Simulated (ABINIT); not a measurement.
Crystal: SiRu.

```
Ru Si
1.0
     2.91612    0.00000    0.00000
     0.00000    2.91612    0.00000
     0.00000    0.00000    2.91612
Ru Si
1 1
Direct
  0.00000 0.00000 0.00000
  0.50000 0.50000 0.50000
```

The cell comes from a database or a generator and needn't be the stable form of this composition.

* Program: ABINIT 10.8.3 (patched build)
* Task: single point
* Functional: PBE
* Potentials or basis: JTH PAW PBE v2.0
* Cutoff: 408 eV
* k mesh: 9 × 9 × 9
* Occupations: fermi-dirac, width 0.05 eV
* Spin: no spin polarisation

On this cell: pressure 5.8 GPa; largest force zero by symmetry; band gap on the k mesh none (metal or under the smearing width).

The same run follows on a disturbed copy (atoms moved at random, drawn with an rms of 0.05 Å):

```
Ru Si
1.0
     2.91612    0.00000    0.00000
     0.00000    2.91612    0.00000
     0.00000    0.00000    2.91612
Ru Si
1 1
Direct
  0.99324 0.98727 0.99249
  0.49619 0.51272 0.50974
```

Question: What changes?

Answer: The energy (extrapolated to zero smearing) moves by +10.2 meV/atom; pressure 6.5 GPa; largest force 0.453 eV/Å; band gap on the k mesh none (metal or under the smearing width).

Forces on the atoms (eV/Å):
```
Ru   0.039  0.375  0.252
Si  -0.039 -0.375 -0.252
```

Stress tensor (GPa, compression positive):
```
6.57 0.17 0.13
0.17 6.38 1.00
0.13 1.00 6.48
```

Of two timed runs behind this (PBE single point; inputs of 2 atoms), the shorter took 19 s of wall time and the longer 2.3 min, on one thread of Arm Neoverse V1. Launch command: `abinit run.abi > log 2>&1`. The hosts were shared, so the times are rough.
